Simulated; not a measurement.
LuTe, DFT, PBEsol, PAW with the program's default frozen-core files, scalar-relativistic, run on 1 thread of Arm Neoverse V2 on a shared host.

The cell is COD entry 1538178, as deposited and not checked against the literature; nothing was relaxed. The listed cell was then made from it by scaling, straining or moving an atom.

Command: `dft run input.yaml --threads 1 --pin off --max-ram 3072MiB --backend cpu --events-out ev --progress --plain --runs-dir out`

```yaml
crystal:
  lattice:
    - [0.0, 3.0197216031, 3.0197216031]
    - [3.0197216031, 0.0, 3.0197216031]
    - [3.0197216031, 3.0197216031, 0.0]
  atoms:
    - { symbol: Lu, position: [0.0, 0.0, 0.0] }
    - { symbol: Te, position: [0.5, 0.5, 0.5] }
kpoints:
  mp_grid: { grid: [12, 12, 12] }
scf:
  occupations: { method: fermi_dirac, width: 0.03 }
hamiltonian:
  xc: pbesol
  pseudopotentials: { kind: paw }
output:
  forces: true
  stress: true
  eigenvalues: true
  efg: { contact_densities: true }
```

Task: How large is the problem that the program sets up?

Result: 72 irreducible k-points, 1067 plane waves at Γ, 25 bands.

Task: Estimate the wall time and the peak memory.

Result: 7 s of wall time for 7 SCF iterations, with a peak of 0.45 GiB. Times on shared machines scatter by tens of per cent.

Task: And the same cell and mesh by all-electron PAW (datasets made for this crystal), asked for forces, stress, eigenvalues, efg, on the same hardware?

Result: 22 s, peak memory 0.92 GiB.
